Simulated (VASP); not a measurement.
Crystal: SbPd.

```
Sb Pd
1.0
     4.07530    0.00000    0.00000
    -2.03765    3.52931    0.00000
     0.00000    0.00000    5.59100
Sb Pd
2 2
Direct
  0.66667 0.33333 0.75000
  0.33333 0.66667 0.25000
  0.00000 0.00000 0.50000
  0.00000 0.00000 0.00000
```

| Item | Value |
| --- | --- |
| Program | VASP 6.6.1 |
| Task | single point |
| Functional | PBE |
| Potentials or basis | VASP PAW PBE potentials, release 64 (Sb, Pd) |
| Cutoff | 520 eV |
| k mesh | 8 × 8 × 5 |
| Occupations | fermi-dirac, width 0.05 eV |
| Spin | no spin polarisation |

On this cell: pressure 5.8 GPa; largest force under 0.003 eV/Å; band gap on the k mesh none (metal or under the smearing width).

The same run follows on a disturbed copy (atoms moved at random, drawn with an rms of 0.05 Å):

```
CELL_PARAMETERS angstrom
4.07530 0.00000 0.00000
-2.03765 3.52931 0.00000
0.00000 0.00000 5.59100
ATOMIC_POSITIONS crystal
Sb 0.66092 0.32682 0.75564
Sb 0.32654 0.65866 0.24512
Pd 0.99872 0.99140 0.50444
Pd 0.00284 0.00367 0.00574
```

What changes?

The energy (extrapolated to zero smearing) moves by +3.9 meV/atom; pressure 5.9 GPa; largest force 0.387 eV/Å; band gap on the k mesh none (metal or under the smearing width).

Forces on the atoms (eV/Å):
```
Sb   0.115  0.086 -0.136
Sb   0.116  0.156  0.334
Pd  -0.118 -0.036 -0.032
Pd  -0.113 -0.206 -0.166
```

Stress tensor (GPa, compression positive):
```
 5.88 -0.01  0.01
-0.01  6.19  0.09
 0.01  0.09  5.60
```

Of two timed runs behind this (PBE single point; inputs of 4 atoms), the shorter took 27 s of wall time and the longer 2.3 min, on one MPI rank of AMD EPYC 9R45 (Zen 5). Launch command: `mpirun -np 1 vasp_std > vasp.out`. The hosts were shared with other jobs, which can slow a run.
